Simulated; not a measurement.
## What is wrong with this input? (ScAl)

Intended: ScAl, PBEsol, plane waves and PAW. The input:

```yaml
crystal:
  lattice:
    - [1.7835111569, 0.0, 0.0]
    - [0.0, 1.7835111569, 0.0]
    - [0.0, 0.0, 1.7835111569]
  atoms:
    - { symbol: Sc, position: [0.5, 0.5, 0.5] }
    - { symbol: Al, position: [0.0, 0.0, 0.0] }
basis:
  ecutwfc: 420
kpoints:
  mp_grid: { grid: [12, 12, 12] }
hamiltonian:
  xc: pbesol
scf:
  occupations: { method: gaussian, width: 0.1 }
  max_iter: 89
output:
  forces: true
  stress: true
  eigenvalues: true
```

Command:

```bash
dft run input.yaml --threads 1 --pin off --max-ram 2560MiB --backend cpu --events-out ev --progress --plain --runs-dir out
```

Output, shortened (HF is the Harris–Foulkes energy, dr2 the density residual in eV):

```text
Basis set: ecut = 420 eV, 93 PW (Γ), exchange–correlation on 24×24×24 points (8 copies of the dense FFT grid, shifted against one another)
Bands: 11, of which v1, the nominal top of the filled ones, is band 7 counted from 1 (6 counted from 0)
Symmetry: 48 space group operations
Space group: Pm-3m (ITA 221), of the structure as read, at distance tolerance 1.8e-5 Å
k-points: 84 of 1728
PAW frozen core: Sc, regenerated for the run's functional, and the local potential with it (the file was generated under x = pbe(κ = 0.804, μ = 0.2195), c = pbe(β = 0.0667))
PAW frozen core: Al, regenerated for the run's functional, and the local potential with it (the file was generated under x = pbe(κ = 0.804, μ = 0.2195), c = pbe(β = 0.0667))
Initial density: superposition of atomic densities, corrected by the library's trained network
SCF iter   1: HF=-2547.260127 eV  Δρ=4.70e-1  dr2=1.71e0
SCF iter   2: HF=-2554.984685 eV  Δρ=7.22e-2  dr2=1.33e-1
SCF iter   3: HF=-2554.956521 eV  Δρ=1.65e-2  dr2=6.15e-3
SCF iter   4: HF=-2554.951476 eV  Δρ=7.25e-3  dr2=1.60e-3
SCF iter   5: HF=-2554.950866 eV  Δρ=2.33e-3  dr2=1.66e-4
SCF iter   6: HF=-2554.950810 eV  Δρ=4.13e-4  dr2=5.02e-6
SCF iter   7: HF=-2554.950688 eV  Δρ=2.83e-5  dr2=1.21e-8
SCF iter   8: F=-2554.950688 eV  HF=-2554.950688 eV  Δρ=2.06e-5  dr2=1.22e-8
SCF 1 converged in 8 iterations: F = -2554.950688 eV  dr2 = 1.22e-8
SCF converged after 8 iterations
Free energy (F): -2554.950688 eV
E sigma→0 (E₀):  -2554.950143 eV
Entropy (-TS):   -0.001089 eV (-0.544 meV/atom)
Fermi energy:    61.362759 eV
--- Forces (eV/Å), atoms counted from 1 ---
  atom   1  Sc     0.00000000    -0.00000000     0.00000000
  atom   2  Al    -0.00000000     0.00000000     0.00000000
--- Stress (GPa, compression-positive) ---
     3759.219058      -0.000000       0.000000
        0.000000    3759.219058       0.000000
       -0.000000       0.000000    3759.219058
  P = ⅓ Tr σ = 3759.2191 GPa (37592.191 kbar)
```

Problem. Which fault does the input hold?
A. Too few SCF iterations allowed
B. Starting moments far too small
C. No empty bands beside a smearing
D. A relaxation cut at too few steps
E. Lattice vectors converted from bohr twice

Solution. E. Every length is 0.529 of its true value, so the cell is crushed to 15 % of its volume. The cure is the vectors in angstrom.

The change to the input (which also takes the iteration limit of the reference run):

```diff
 crystal:
   lattice:
-    - [1.7835111569, 0.0, 0.0]
-    - [0.0, 1.7835111569, 0.0]
-    - [0.0, 0.0, 1.7835111569]
+    - [3.37034897, 0.0, 0.0]
+    - [0.0, 3.37034897, 0.0]
+    - [0.0, 0.0, 3.37034897]
 scf:
-  max_iter: 89
```

Result of the mended run: a pressure of -1.80 GPa, no gap. The faulty run's energy lay 40.95 eV per atom higher.

The mended run took 4.8 s on 1 thread of Intel(R) Xeon(R) Processor @ 2.70GHz, with other jobs on the host, peak memory 0.35 GiB.